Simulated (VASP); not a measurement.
Here is a VASP 6.6.1 calculation.

File INCAR:

```
PREC     = Accurate       # precision mode
ENCUT    = 520            # plane-wave cutoff, eV
EDIFF    = 1E-7           # SCF threshold, eV
ISMEAR   = -1             # smearing method
SIGMA    = 0.05           # smearing width, eV
LREAL    = False          # projectors in reciprocal space
LASPH    = True           # aspherical terms in the spheres
NELM     = 80             # most SCF steps
ALGO     = Normal         # electronic algorithm
ISIF     = 2              # what is computed and relaxed
LWAVE    = False          # write WAVECAR
LCHARG   = True           # write CHGCAR
GGA      = PE             # functional
LELF     = True           # ELF
LVHAR    = True         
NBANDS   = 30             # bands
```

File KPOINTS:

```
regular mesh
0
Gamma
  8 8 8
```

Contents of POSCAR:

```
Li4HN
1.0
   -2.4382500000      2.4382500000      4.9384500000
    2.4382500000     -2.4382500000      4.9384500000
    2.4382500000      2.4382500000     -4.9384500000
N Li H
2 8 2
Direct
    0.0000000000      0.0000000000      0.0000000000
    0.7500000000      0.2500000000      0.5000000000
    0.7871000000      0.2987000000      0.8996000000
    0.6375000000      0.0371000000      0.9884000000
    0.3991000000      0.8875000000      0.1004000000
    0.0487000000      0.6491000000      0.0116000000
    0.9629000000      0.9513000000      0.6004000000
    0.1125000000      0.2129000000      0.5116000000
    0.3509000000      0.3625000000      0.3996000000
    0.7013000000      0.6009000000      0.4884000000
    0.5000000000      0.5000000000      0.0000000000
    0.2500000000      0.7500000000      0.5000000000
```

Potentials or basis: VASP PAW PBE potentials, release 64 (N, Li_sv, H).

Run with:

```console
$ cat potpaw_PBE.64/N/POTCAR potpaw_PBE.64/Li_sv/POTCAR potpaw_PBE.64/H/POTCAR > POTCAR
$ mpirun -np 1 vasp_std > vasp.out
```

Estimate the band gap on the k mesh.

2.07 eV, indirect (least direct gap 2.44 eV).

What does it give for the largest force?

0.076 eV/Å.

Forces on the atoms (eV/Å):
```
N    0.000  0.000  0.000
N    0.000  0.000  0.000
Li   0.063 -0.032 -0.028
Li  -0.032 -0.063 -0.028
Li  -0.063  0.032 -0.028
Li   0.032  0.063 -0.028
Li  -0.063  0.032  0.028
Li   0.032  0.063  0.028
Li   0.063 -0.032  0.028
Li  -0.032 -0.063  0.028
H    0.000  0.000  0.000
H    0.000  0.000  0.000
```

 A k mesh can miss the band edges.

Timing: the PBE single point behind this (12 atoms in its input) needed 4.7 min on one MPI rank of Intel Xeon 6975P-C (Granite Rapids). The host was shared, so the time is rough.
